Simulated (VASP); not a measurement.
Write the native input for VASP 6.6.1 that does the following.

| Quantity | Value |
| --- | --- |
| Task | band structure |
| Functional | PBEsol |
| Potentials or basis | VASP PAW PBE potentials, release 64 (Cu, N) |
| Cutoff | 520 eV |
| k mesh | 8 × 8 × 8 |
| Occupations | gaussian, width 0.02 eV |
| Spin | no spin polarisation |
| Ladder | free |
| Further INCAR settings | ALGO = Fast; EDIFF = 1e-06; NBANDS = 27 |

The structure of Cu3N lies in POSCAR:

```
Cu3N
1.0
    3.8070000000      0.0000000000      0.0000000000
    0.0000000000      3.8070000000      0.0000000000
    0.0000000000      0.0000000000      3.8070000000
Cu N
3 1
Direct
    0.0000000000      0.0000000000      0.5000000000
    0.0000000000      0.5000000000      0.0000000000
    0.5000000000      0.0000000000      0.0000000000
    0.0000000000      0.0000000000      0.0000000000
```

The input as run:

INCAR

```
PREC = Accurate
ENCUT = 520
EDIFF = 1E-6
ISMEAR = 0
SIGMA = 0.02
LREAL = F
LASPH = T
NELM = 100
ALGO = Fast
ISIF = 2
LWAVE = F
LCHARG = F
LMAXMIX = 4
GGA = PS
NBANDS = 27
```

KPOINTS

```
regular mesh
0
Gamma
  8 8 8
```

KPOINTS_OPT

```
path GXMGRX,MR
20
line-mode
reciprocal
 0.0000000000  0.0000000000  0.0000000000  G
 0.0000000000  0.5000000000  0.0000000000  X

 0.0000000000  0.5000000000  0.0000000000  X
 0.5000000000  0.5000000000  0.0000000000  M

 0.5000000000  0.5000000000  0.0000000000  M
 0.0000000000  0.0000000000  0.0000000000  G

 0.0000000000  0.0000000000  0.0000000000  G
 0.5000000000  0.5000000000  0.5000000000  R

 0.5000000000  0.5000000000  0.5000000000  R
 0.0000000000  0.5000000000  0.0000000000  X

 0.5000000000  0.5000000000  0.0000000000  M
 0.5000000000  0.5000000000  0.5000000000  R
```

Potentials or basis: VASP PAW PBE potentials, release 64 (Cu, N).

Command:

```console
$ cat potpaw_PBE.64/Cu/POTCAR potpaw_PBE.64/N/POTCAR > POTCAR
$ mpirun -np 1 vasp_std > vasp.out
```

Results of the run:

The pressure is -3.6 GPa. The band gap on the k mesh is 0.14 eV, indirect (least direct gap 0.68 eV). The band gap along the path is 0.14 eV, indirect (least direct gap 0.68 eV).

Caveat: the PAW data sets were made with another functional, which shifts forces and pressure a little.

Run time: 98 s on 1 thread of Intel(R) Xeon(R) Platinum 8488C (Sapphire Rapids) (shared host), peak memory 0.2 GiB.
